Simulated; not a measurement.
# How the vibrations of Cu change with volume

Level of theory: DFT PBEsol, scalar-relativistic, plane waves, PAW. Cutoff 420 eV, 20×20×20 k-points (Γ-centred), Fermi-Dirac smearing of 0.15 eV. No spin polarisation. Phonons by linear response, acoustic sum rule imposed.

Relaxed structure:
```xyz
1
Lattice="0.0000 1.7821 1.7821 1.7821 0.0000 1.7821 1.7821 1.7821 0.0000" Properties=species:S:1:pos:R:3 pbc="T T T"
Cu    0.0000    0.0000    0.0000
```

In a metal, frequencies depend on the k mesh and the smearing, soft modes most.

Cells at 0.98 and 1.02 times the equilibrium volume were relaxed in shape and atoms as far as symmetry leaves them free; γ = −d ln ν / d ln V, modes matched by rank. Linear response on a 2×2×2 q mesh; q in fractions of the reciprocal vectors.

(1) Give the frequencies (cm⁻¹) at the three volumes and the mode Grüneisen parameters.

(2) What pressures hold the two strained cells, and what bulk modulus follows?

Answers

(1)
```csv
q,0.98 V,V,1.02 V,γ,degeneracy
0.00 0.00 -0.50,125,121,117,1.62,2
0.00 0.00 -0.50,275,263,251,2.33,1
0.00 -0.50 -0.50,188,181,174,1.93,2
0.00 -0.50 -0.50,270,258,247,2.30,1
```

(2) 3.57 GPa at 0.98 V and -3.16 GPa at 1.02 V, so B = −dP/d ln V ≈ 168 GPa.

Cost: 6 runs of about 2.2 core-minutes in all, on Intel Xeon 6975P-C (Granite Rapids) (shared hosts).